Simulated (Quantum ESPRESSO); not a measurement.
## KNiF3 under changes of volume

One of the cells (12.800 Å³/atom); the others are scaled copies at fixed shape and fractional positions:

```
Ni K F
1.0
     4.00000    0.00000    0.00000
     0.00000    4.00000    0.00000
     0.00000    0.00000    4.00000
Ni K F
1 1 3
Direct
  0.50000 0.50000 0.50000
  0.00000 0.00000 0.00000
  0.50000 0.00000 0.50000
  0.00000 0.50000 0.50000
  0.50000 0.50000 0.00000
```

| Item | Value |
| --- | --- |
| Program | Quantum ESPRESSO 7.5 |
| Functional | LDA |
| Potentials or basis | GBRV 1.5 LDA |
| Cutoff | 612 eV |
| Density cutoff | 4898 eV |
| k mesh | 7 × 7 × 7 |
| Occupations | fermi-dirac, width 0.05 eV |
| Spin | collinear spin, ferromagnetic start |
| Starting moments | [1.0, 0.0, 0.0, 0.0, 0.0] μB |

| volume (Å³/atom) | energy over the lowest point (meV/atom) | pressure (GPa) | moment (μB per cell) |
| --- | --- | --- | --- |
| 12.032 | 0.00 | -3.5 | 0.00 |
| 12.288 | 6.73 | -5.4 | 0.00 |
| 12.544 | 16.30 | -7.0 | 0.00 |
| 12.800 | 28.35 | -8.5 | 0.00 |
| 13.056 | ? | ? | ? |
| 13.312 | 61.66 | -10.6 | 0.50 |
| 13.568 | 79.13 | -11.7 | 0.47 |

Question: What does the run at 13.056 Å³/atom give?

Answer: Energy over the lowest point 45.91 meV/atom; pressure -9.5 GPa; moment 0.54 μB per cell.

Worked out: A Birch-Murnaghan fit of order 3 (a polynomial in V^(-2/3)) to the other rows has its minimum at 11.82 Å³/atom, just outside them, with B0 = V·E''(V) = 154 GPa (rough, since the energies scatter). It gives 44.13 meV/atom at 13.056 Å³/atom, against the run's 45.91, and -dE/dV = -10.1 GPa, against -9.5. The moment follows no smooth curve through the other rows.

Energies are extrapolated to zero smearing.

Caveats: a cell with one magnetic atom can't hold antiferromagnetic order, which such compounds often take (some runs).

Cost: 7 timed runs behind this (LDA single point; inputs of 5 atoms) needed 35 to 55 s of wall time each (median 42 s), on 2 MPI ranks of Intel Xeon Platinum 8488C (Sapphire Rapids). Launch command: `OMP_NUM_THREADS=1 mpirun -n 2 pw.x -nk 2 -in pw.in > pw.out`. The hosts were shared, so the times are rough.
